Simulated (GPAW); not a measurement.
Runs of GPAW 26.7.0 on SbAs. It takes space group R3m (No. 160, trigonal). Conventional cell: a = 4.065 Å, b = 4.065 Å, c = 11.150 Å, α = 90.00°, β = 90.00°, γ = 120.00°. Sb (site symmetry 3m) is surrounded by 3 As at 2.73 Å. As (site symmetry 3m) has 3 Sb at 2.73 Å as nearest neighbours. The cell is a database's computed one.

```tsv
task	level	potentials or basis	cell	k mesh	cutoff (eV)	maxiter	optimizer	fmax	max steps	convergence	gap on the mesh (eV)	pressure (GPa)	relaxed volume (Å³/atom)	largest force (eV/Å)
relaxation of cell and atoms	RPBE+D3(BJ)	the program's PAW data sets (release 1.2.1) made for this functional, pw	relaxed	8 × 8 × 8	600	150	LBFGS	0.02 eV/Å	60	density=1e-05 forces=0.0001	none	0.0	19.62	-
relaxation of cell and atoms	RPBE	the program's PAW data sets (release 1.2.1) made for this functional, pw	relaxed	8 × 8 × 8	600	150	BFGS	0.05 eV/Å	60	density=1e-05 forces=0.0001	none	-0.1	27.78	0.02
relaxation of cell and atoms	PBEsol+D3(BJ)	PAW data sets generated in the run's folder for this functional, pw	relaxed	8 × 8 × 8	600	150	BFGS	0.02 eV/Å	40	density=1e-05 forces=0.0001	none	0.0	(b)	-
single point	r2SCAN	JTH PAW 2.0, PBE, pw	as given	6 × 6 × 6	500	80	-	-	-	-	none	-0.4	-	0.11
band structure	revPBE	the program's PAW data sets (release 1.2.1) made for this functional, pw	as given	8 × 8 × 8	600	150	-	-	-	-	-	2.1	-	(a)
relaxation of cell and atoms	PBEsol+D4	PAW data sets generated in the run's folder for this functional, pw	relaxed	8 × 8 × 8	600	150	LBFGS	0.05 eV/Å	100	density=1e-05 forces=0.0001	none	0.0	24.11	0.01
```

Alike in all rows: no spin polarisation; smearing fermi-dirac 0.05 eV.

Problem. Fill in the values left out.

Solution. (a) 0.19; (b) 23.66.

Caveats: the real-space grid changes only in steps as the cell moves (some runs); pairwise dispersion overbinds metals, which lowers pressure and volume (some runs); the volume moved by over 15 % at a fixed basis, so the end points are rough (some runs); the cutoff is short for stress and forces, so pressures can be off by a GPa or more (some runs); the program truncates these outside data sets (some runs); the PAW data sets were made with another functional, which shifts forces and pressure a little (some runs); spin-orbit coupling is left out, which moves the levels of the heavy elements (some runs).

A k mesh can miss the band edges, and the runs leave out spin-orbit coupling on As, Sb.

A gap of «none» marks a metal or a gap under the smearing width.

The runs don't all hold the same shells in valence.

Runs at the PBE level aren't shown here.

Wall time of the runs with 2 atoms in the input: revPBE band structure, 70 s; r2SCAN single point, 2.1 min; RPBE cell relaxation, 3.5 min; RPBE+D3(BJ) cell relaxation, 4.3 min; PBEsol+D4 cell relaxation, 5.3 min; PBEsol+D3(BJ) cell relaxation, 5.9 min. They ran on one thread of Arm Neoverse V1 or Arm Neoverse V2. The times give a sense of scale, and aren't a controlled comparison. The hosts were shared with other jobs, which can slow a run.
